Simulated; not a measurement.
# SbS: equation of state

Aim: energy against volume of SbS in PBEsol, for its equilibrium volume and stiffness.

Program: an electronic-structure code. These are calculated values, not measurements. Logs are shortened: lines on timing, memory, paths and dates and some standing lists are left out, and cuts for length are marked.

## 1. Starting point

The cell holds a slab with vacuum, 4 atoms: a = 3.869 Å, b = 5.008 Å, c = 10.362 Å, α = 83.91°, β = 87.94°, γ = 89.42°.

## 2. Equation of state, PBEsol

Potentials or basis: all-electron LAPW, scalar-relativistic.

No new run: the results of the series are fitted here.

What came out:

* Equilibrium volume: 47.83 Å³/atom
* Bulk modulus at fixed shape and positions: 33 GPa
* Pressure derivative of the bulk modulus: 4.3

Energy against volume, from the lowest point:
```csv
volume (Å³/atom),energy (meV/atom)
46.890,1.96
47.888,0.00
48.886,2.34
49.883,8.53
50.881,18.16
51.879,30.88
52.876,46.36
```

Caveat: the cell was scaled at fixed shape and fractional positions, which overstates the stiffness of a crystal with free parameters, most of all of layers and chains. Spin-orbit coupling is left out, which matters for the levels of Sb.

The PBEsol equation of state behind this (4 atoms in its input) took 5.7 min on 2 threads of Arm Neoverse V2. The host was shared, and the program was a development build.
